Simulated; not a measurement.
## Cu₂Sb: how the free axis answers a strain

Cu₂Sb, P4/nmm, a = 3.958 Å, c = 6.042 Å. The structure is a COD entry; whether it is the stable form wasn't checked. The program: PBEsol, PAW, 420 eV, Γ-centred 10×10×6 mesh on 6 atoms, Gaussian smearing 0.10 eV; no spin polarisation. Series: biaxial strain in the a-b plane, c and atoms relaxed; x is the strain in per cent. y is the change of c in per cent of 6.042 Å.

```tsv
x (%)	y (%)
-4.5	5.08
-3.0	3.10
-1.5	1.50
0.0	0.00
1.5	-1.32
3.0	?
4.5	-4.45
```

Task: Fit y = c1 x + c2 x² to the other rows, say what c1 measures, and predict the missing y.

Result: Least squares on the rows shown. y = −1.038 x + 0.01432 x². With no stress along c, c1 = −2C13/C33 = -1.038. With a term in x³ added, the coefficient of x becomes -0.9260, 11 % less, which shows how far this figure hangs on the form. At x = 3.0 the fit asked for gives -2.99 %. The run gave -2.79 %, so the fit is 0.20 % too low, within twice the rms miss on the fitted rows (0.13 %).

Wall time of the runs with 6 atoms in the input, where recorded: PBEsol single point, 37 s; PBEsol cell relaxation (6 runs), 3.7 to 5 min each. They ran on one thread of Arm Neoverse V1. The times give a sense of scale, and aren't a controlled comparison. The hosts were shared with other jobs. The program was a development build.
